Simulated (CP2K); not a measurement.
# Sb (Pm-3m) in CP2K: notebook

The runs below take Sb through single point, equation of state, with LDA.

Everything below comes from runs of CP2K 2026.2. Logs are shortened: lines on timing, memory, paths and dates and some standing lists are left out, and cuts for length are marked.

## Step 1: Starting point

It takes space group Pm-3m (No. 221, cubic). Conventional cell: a = 3.160 Å, b = 3.160 Å, c = 3.160 Å, α = 90.00°, β = 90.00°, γ = 90.00°. Around Sb (site symmetry m-3m) lie 6 Sb at 3.16 Å.

This isn't the form of Sb at room conditions, which is rhombohedral.

## Step 2: Single point, LDA, 31.55 Å³/atom

The input, sb_eos.inp:

```
&GLOBAL
  PROJECT sb_eos
  RUN_TYPE ENERGY_FORCE
  PRINT_LEVEL LOW
&END GLOBAL
&FORCE_EVAL
  METHOD QS
  STRESS_TENSOR ANALYTICAL
  &DFT
    BASIS_SET_FILE_NAME BASIS_MOLOPT_UZH
    POTENTIAL_FILE_NAME GTH_POTENTIALS
    &MGRID
      CUTOFF 450
      REL_CUTOFF 60
      NGRIDS 5
    &END MGRID
    &QS
      METHOD GPW
      EPS_DEFAULT 1.0E-9
    &END QS
    &KPOINTS
      SCHEME MONKHORST-PACK 8 8 8
      GAMMA_CENTERED T
      SYMMETRY T
      SYMMETRY_BACKEND SPGLIB
    &END KPOINTS
    &SCF
      SCF_GUESS ATOMIC
      EPS_SCF 1.0E-6
      MAX_SCF 100
      ADDED_MOS 8
      CHOLESKY OFF
      EPS_EIGVAL 1.0E-7
      &DIAGONALIZATION ON
        ALGORITHM STANDARD
      &END DIAGONALIZATION
      &MIXING ON
        METHOD BROYDEN_MIXING
        ALPHA 0.4
        BETA 1.5
        NBUFFER 8
      &END MIXING
      &SMEAR ON
        METHOD FERMI_DIRAC
        ELECTRONIC_TEMPERATURE 580.23
      &END SMEAR
    &END SCF
    &XC
      &XC_FUNCTIONAL
        &LDA_X
        &END LDA_X
        &LDA_C_PW
        &END LDA_C_PW
      &END XC_FUNCTIONAL
    &END XC
    &PRINT
      &KPOINTS ON
      &END KPOINTS
      &MULLIKEN ON
      &END MULLIKEN
      &MO ON
        ENERGIES T
        OCCUPATION_NUMBERS T
        &EACH
          QS_SCF 0
        &END EACH
        ADD_LAST NUMERIC
      &END MO
    &END PRINT
  &END DFT
  &SUBSYS
    &CELL
      ABC 3.1600000000 3.1600000000 3.1600000000
      ALPHA_BETA_GAMMA 90.0000000000 90.0000000000 90.0000000000
      PERIODIC XYZ
    &END CELL
    &COORD
      SCALED
      Sb  0.0000000000 0.0000000000 0.0000000000
    &END COORD
    &KIND Sb
      BASIS_SET TZVP-MOLOPT-PBE-GTH-q5
      POTENTIAL GTH-PADE-q5
    &END KIND
    &PRINT
      &ATOMIC_COORDINATES ON
      &END ATOMIC_COORDINATES
      &CELL ON
      &END CELL
    &END PRINT
  &END SUBSYS
  &PRINT
    &FORCES ON
    &END FORCES
    &STRESS_TENSOR ON
    &END STRESS_TENSOR
  &END PRINT
&END FORCE_EVAL
```

Potentials or basis: GTH_POTENTIALS Sb GTH-PADE-q5; TZVP-MOLOPT-PBE-GTH basis.

Command:

```sh
$ OMP_NUM_THREADS=1 cp2k.psmp -i sb_eos.inp -o sb_eos.out
```

sb_eos.out:

```text

 CP2K| version string:                                       CP2K version 2026.2
 CP2K| Input file name                                                sb_eos.inp

 GLOBAL| Force Environment number                                              1
 GLOBAL| Basis set file name                                    BASIS_MOLOPT_UZH
 GLOBAL| Potential file name                                      GTH_POTENTIALS
 GLOBAL| MM Potential file name                                     MM_POTENTIAL
 GLOBAL| Coordinate file name                                      __STD_INPUT__
 GLOBAL| Method name                                                        CP2K
 GLOBAL| Project name                                                     sb_eos
 GLOBAL| Run type                                                   ENERGY_FORCE
 GLOBAL| FFT library                                                       FFTW3
[... 6 lines left out ...]
 GLOBAL| Total number of message passing processes                             1
 GLOBAL| Number of threads for this process                                    1
 GLOBAL| CPU model name                          Intel(R) Xeon(R) Platinum 8488C

 CELL| Volume [angstrom^3]:                                            31.554496
 CELL| Vector a [angstrom]:       3.160     0.000     0.000   |a| =     3.160000
 CELL| Vector b [angstrom]:       0.000     3.160     0.000   |b| =     3.160000
 CELL| Vector c [angstrom]:       0.000     0.000     3.160   |c| =     3.160000
 CELL| Angle (b,c), alpha [degree]:                                    90.000000
 CELL| Angle (a,c), beta  [degree]:                                    90.000000
 CELL| Angle (a,b), gamma [degree]:                                    90.000000
 CELL| Numerically orthorhombic:                                             YES
 CELL| Periodicity                                                           XYZ

 CELL_REF| Volume [angstrom^3]:                                        31.554496
 CELL_REF| Vector a [angstrom     3.160     0.000     0.000   |a| =     3.160000
 CELL_REF| Vector b [angstrom     0.000     3.160     0.000   |b| =     3.160000
 CELL_REF| Vector c [angstrom     0.000     0.000     3.160   |c| =     3.160000
 CELL_REF| Angle (b,c), alpha [degree]:                                90.000000
 CELL_REF| Angle (a,c), beta  [degree]:                                90.000000
 CELL_REF| Angle (a,b), gamma [degree]:                                90.000000
 CELL_REF| Numerically orthorhombic:                                         YES
 CELL_REF| Periodicity                                                       XYZ

[... 8 lines left out ...]
 TOTAL NUMBERS AND MAXIMUM NUMBERS

  Total number of            - Atomic kinds:                                   1
                             - Atoms:                                          1
                             - Shell sets:                                     1
                             - Shells:                                         7
                             - Primitive Cartesian functions:                  4
                             - Cartesian basis functions:                     18
                             - Spherical basis functions:                     17

  Maximum angular momentum of- Orbital basis functions:                        2
                             - Local part of the GTH pseudopotential:          0
                             - Non-local part of the GTH pseudopotential:      4

 MODULE QUICKSTEP: ATOMIC COORDINATES IN ANGSTROM

   Atom Kind Element         X             Y             Z       Z(eff)     Mass
      1    1 Sb   51      0.000000      0.000000      0.000000   5.0000 121.7600

 SCF PARAMETERS         Density guess:                                    ATOMIC
                        --------------------------------------------------------
                        max_scf:                                             100
[... 7 lines left out ...]
                        --------------------------------------------------------
                        level_shift [a.u.]:                             0.000000
                        added MOs                                         8    0
                        --------------------------------------------------------
                        Mixing method:                            BROYDEN_MIXING
                                                charge density mixing in g-space
                        --------------------------------------------------------
                        Smear method:                                FERMI_DIRAC
                        Electronic temperature [K]:                        580.2
                        Electronic temperature [a.u.]:                  1.84E-03
                        Accuracy threshold:                             1.00E-10
[... 57 lines left out ...]
  Total charge density g-space grids:          -0.0000000154

  Overlap energy of the core charge distribution:               0.00000000001037
  Self energy of the core charge distribution:                -11.95316914296094
  Core Hamiltonian energy:                                      2.35341875600917
  Hartree energy:                                               5.37120248460611
  Exchange-correlation energy:                                 -1.37411996198535
  Electronic entropic energy:                                  -0.00026597325595
  Fermi energy:                                                 0.15650659141339

  Total energy:                                                -5.60293383757009
  Total energy (extrapolated to T->0):                         -5.60280085094212

 MO| EIGENVALUES AND OCCUPATION NUMBERS FOR K POINT 1
 MO|
 MO|  Index      Eigenvalue [a.u.]        Eigenvalue [eV]             Occupation
 MO|      1              -0.093973              -2.557145               2.000000
 MO|      2               0.110439               3.005188               2.000000
 MO|      3               0.110439               3.005188               2.000000
 MO|      4               0.132630               3.609036               1.999995
 MO|      5               0.396737              10.795753               0.000000
 MO|      6               0.423423              11.521927               0.000000
 MO|      7               0.423423              11.521927               0.000000
 MO|      8               1.041939              28.352589               0.000000
 MO|      9               1.041939              28.352589               0.000000
 MO|     10               1.066459              29.019833               0.000000
 MO|     11               1.360709              37.026782               0.000000
 MO| Sum:                                                               7.999995
 MO| E(Fermi):            0.156507 a.u.          4.258761 eV

 MO| EIGENVALUES AND OCCUPATION NUMBERS FOR K POINT 2
 MO|
 MO|  Index      Eigenvalue [a.u.]        Eigenvalue [eV]             Occupation
 MO|      1              -0.127473              -3.468712               2.000000
 MO|      2               0.084739               2.305863               2.000000
 MO|      3               0.094571               2.573403               2.000000
 MO|      4               0.207702               5.651868               0.000000
 MO|      5               0.379000              10.313116               0.000000
 MO|      6               0.496413              13.508080               0.000000
 MO|      7               0.500483              13.618846               0.000000
 MO|      8               0.867180              23.597165               0.000000
 MO|      9               1.000503              27.225066               0.000000
[... 195 lines left out ...]
 MO| EIGENVALUES AND OCCUPATION NUMBERS FOR K POINT 14
 MO|
 MO|  Index      Eigenvalue [a.u.]        Eigenvalue [eV]             Occupation
 MO|      1              -0.138569              -3.770664               2.000000
 MO|      2               0.023467               0.638575               2.000000
 MO|      3               0.077932               2.120628               2.000000
 MO|      4               0.314827               8.566884               0.000000
 MO|      5               0.392746              10.687153               0.000000
 MO|      6               0.629544              17.130765               0.000000
 MO|      7               0.713523              19.415939               0.000000
 MO|      8               0.752722              20.482600               0.000000
 MO|      9               0.777583              21.159101               0.000000
 MO|     10               0.802014              21.823911               0.000000
 MO|     11               1.131112              30.779121               0.000000
 MO| Sum:                                                               6.000000
 MO| E(Fermi):            0.156507 a.u.          4.258761 eV
 MO| Band gap:            0.236896 a.u.          6.446256 eV

 [... the levels of further k-points ...]

 !-----------------------------------------------------------------------------!
                     Mulliken Population Analysis

 #  Atom  Element  Kind  Atomic population                           Net charge
       1     Sb       1          5.000000                              0.000000
 # Total charge                              5.000000                  0.000000

 !-----------------------------------------------------------------------------!

 ENERGY| Total FORCE_EVAL ( QS ) energy [hartree]             -5.602933545542736

 FORCES| Atomic forces [hartree/bohr]
 FORCES|   Atom     x               y               z               |f|
 FORCES|      1  6.84781213E-10  6.84783251E-10  6.84779006E-10   1.18607576E-09
 FORCES| Sum     6.84781213E-10  6.84783251E-10  6.84779006E-10
 FORCES| Total atomic force                                       1.18607576E-09

 STRESS| Analytical stress tensor [bar]
 STRESS|                        x                   y                   z
 STRESS|      x       -5.27708311693E+04   3.56876391251E-05   3.58155723649E-05
 STRESS|      y        3.56876391251E-05  -5.27708311693E+04   3.57131614279E-05
 STRESS|      z        3.58155723649E-05   3.57131614279E-05  -5.27708311692E+04
 STRESS| 1/3 Trace                                            -5.27708311693E+04
 STRESS| Determinant                                          -1.46954132646E+14

 STRESS| Eigenvectors and eigenvalues of the analytical stress tensor [bar]
 STRESS|                        1                   2                   3
 STRESS| Eigenvalues  -5.27708312050E+04  -5.27708312050E+04  -5.27708310978E+04
 STRESS|      x          -0.407186338384      0.707214373789      0.577968091974
 STRESS|      y          -0.409905041666     -0.706995605216      0.576311609307
 STRESS|      z           0.816196754864     -0.002245820860      0.577769689096
```

Run time: 4.9 s. Hardware: 1 thread of Intel Xeon Platinum 8488C (Sapphire Rapids), shared host; peak memory 0.26 GiB.

What came out:

* Free energy: -152.4636 eV
* Pressure: -5.3 GPa
* Band gap on the k mesh: none (metal or under the smearing width)

Caveat: the basis of atomic orbitals isn't converged, which shifts pressures, moduli and gaps.

## Step 3: Single point, LDA, 30.92 Å³/atom (volume scaled by 0.98)

sb_eos.inp, as its differences from that of step 2:

```diff
@@ -11,2 +11,3 @@
     POTENTIAL_FILE_NAME GTH_POTENTIALS
+    WFN_RESTART_FILE_NAME previous-RESTART.kp
     &MGRID
@@ -27,3 +28,3 @@
     &SCF
-      SCF_GUESS ATOMIC
+      SCF_GUESS RESTART
       EPS_SCF 1.0E-6
@@ -72,3 +73,3 @@
     &CELL
-      ABC 3.1600000000 3.1600000000 3.1600000000
+      ABC 3.1387913073 3.1387913073 3.1387913073
       ALPHA_BETA_GAMMA 90.0000000000 90.0000000000 90.0000000000
```

Potentials or basis: GTH_POTENTIALS Sb GTH-PADE-q5; TZVP-MOLOPT-PBE-GTH basis.

Command:

```sh
$ OMP_NUM_THREADS=1 cp2k.psmp -i sb_eos.inp -o sb_eos.out
```

Wall time 4 s (1 thread of Intel Xeon Platinum 8488C (Sapphire Rapids), shared host); peak memory 0.25 GiB.

The run converged. Its results:

| Property | Result |
| --- | --- |
| Free energy | -152.4827 eV |
| Pressure | -4.4 GPa |
| Band gap on the k mesh | none (metal or under the smearing width) |

Caveat: the basis of atomic orbitals isn't converged, which shifts pressures, moduli and gaps.

## Step 4: Single point, LDA, 32.19 Å³/atom (volume scaled by 1.02)

sb_eos.inp, as its differences from that of step 3:

```diff
@@ -73,3 +73,3 @@
     &CELL
-      ABC 3.1387913073 3.1387913073 3.1387913073
+      ABC 3.1809277622 3.1809277622 3.1809277622
       ALPHA_BETA_GAMMA 90.0000000000 90.0000000000 90.0000000000
```

Command:

```sh
$ OMP_NUM_THREADS=1 cp2k.psmp -i sb_eos.inp -o sb_eos.out
```

Run time: 3.5 s. Hardware: 1 thread of Intel Xeon Platinum 8488C (Sapphire Rapids), shared host; peak memory 0.25 GiB.

Results (log left out):

| Property | Result |
| --- | --- |
| Free energy | -152.4413 eV |
| Pressure | -6.0 GPa |
| Band gap on the k mesh | none (metal or under the smearing width) |

Caveat: the basis of atomic orbitals isn't converged, which shifts pressures, moduli and gaps.

## Step 5: Single point, LDA, 30.29 Å³/atom (volume scaled by 0.96)

sb_eos.inp, as its differences from that of step 4:

```diff
@@ -73,3 +73,3 @@
     &CELL
-      ABC 3.1809277622 3.1809277622 3.1809277622
+      ABC 3.1172920620 3.1172920620 3.1172920620
       ALPHA_BETA_GAMMA 90.0000000000 90.0000000000 90.0000000000
```

Command:

```sh
$ OMP_NUM_THREADS=1 cp2k.psmp -i sb_eos.inp -o sb_eos.out
```

Run time: 3.6 s. Hardware: 1 thread of Intel Xeon Platinum 8488C (Sapphire Rapids), shared host; peak memory 0.24 GiB.

The run converged. Its results:

```yaml
Free_energy: -152.4983 eV
Pressure: -3.5 GPa
Band_gap_on_the_k_mesh: none (metal or under the smearing width)
```

Caveat: the basis of atomic orbitals isn't converged, which shifts pressures, moduli and gaps.

## Step 6: Single point, LDA, 32.82 Å³/atom (volume scaled by 1.04)

sb_eos.inp, as its differences from that of step 5:

```diff
@@ -73,3 +73,3 @@
     &CELL
-      ABC 3.1172920620 3.1172920620 3.1172920620
+      ABC 3.2015837161 3.2015837161 3.2015837161
       ALPHA_BETA_GAMMA 90.0000000000 90.0000000000 90.0000000000
```

Potentials or basis: GTH_POTENTIALS Sb GTH-PADE-q5; TZVP-MOLOPT-PBE-GTH basis.

Command:

```sh
$ OMP_NUM_THREADS=1 cp2k.psmp -i sb_eos.inp -o sb_eos.out
```

Run time: 4.1 s. Hardware: 1 thread of Intel Xeon Platinum 8488C (Sapphire Rapids), shared host; peak memory 0.25 GiB.

Results (log left out):

```
Free energy            : -152.4162 eV
Pressure               : -6.7 GPa
Band gap on the k mesh : none (metal or under the smearing width)
```

Caveat: the basis of atomic orbitals isn't converged, which shifts pressures, moduli and gaps.

## Step 7: Single point, LDA, 29.66 Å³/atom (volume scaled by 0.94)

sb_eos.inp, as its differences from that of step 6:

```diff
@@ -73,3 +73,3 @@
     &CELL
-      ABC 3.2015837161 3.2015837161 3.2015837161
+      ABC 3.0954921035 3.0954921035 3.0954921035
       ALPHA_BETA_GAMMA 90.0000000000 90.0000000000 90.0000000000
```

Command:

```sh
$ OMP_NUM_THREADS=1 cp2k.psmp -i sb_eos.inp -o sb_eos.out
```

Wall time 4.9 s (1 thread of Intel Xeon Platinum 8488C (Sapphire Rapids), shared host); peak memory 0.24 GiB.

It converged, with:

```yaml
Free_energy: -152.5097 eV
Pressure: -2.4 GPa
Band_gap_on_the_k_mesh: none (metal or under the smearing width)
```

Caveat: the basis of atomic orbitals isn't converged, which shifts pressures, moduli and gaps.

## Step 8: Single point, LDA, 33.45 Å³/atom (volume scaled by 1.06)

sb_eos.inp, as its differences from that of step 7:

```diff
@@ -73,3 +73,3 @@
     &CELL
-      ABC 3.0954921035 3.0954921035 3.0954921035
+      ABC 3.2219765189 3.2219765189 3.2219765189
       ALPHA_BETA_GAMMA 90.0000000000 90.0000000000 90.0000000000
```

Command:

```sh
$ OMP_NUM_THREADS=1 cp2k.psmp -i sb_eos.inp -o sb_eos.out
```

Wall time 3.9 s (1 thread of Intel Xeon Platinum 8488C (Sapphire Rapids), shared host); peak memory 0.25 GiB.

The run converged. Its results:

* Free energy: -152.3887 eV
* Pressure: -7.3 GPa
* Band gap on the k mesh: none (metal or under the smearing width)

Caveat: the basis of atomic orbitals isn't converged, which shifts pressures, moduli and gaps.

## Step 9: Equation of state, LDA

Potentials or basis: GTH_POTENTIALS Sb GTH-PADE-q5; TZVP-MOLOPT-PBE-GTH basis.

This step only gathers the single runs of the series.

Results:

```yaml
Equilibrium_volume: "28.54 Å³/atom (rough: see the caveat)"
Bulk_modulus: 67 GPa (rough)
```

Energy against volume, from the lowest point:
```
volume (Å³/atom)  energy (meV/atom)
          29.661               0.00
          30.292              11.47
          30.923              27.02
          31.554              46.16
          32.186              68.45
          32.817              93.53
          33.448             121.04
```

Caveat: the minimum lies near or beyond the end of the volumes run; the basis of atomic orbitals isn't converged, which shifts pressures, moduli and gaps. The run has no spin-orbit coupling, so splittings on Sb are missing.
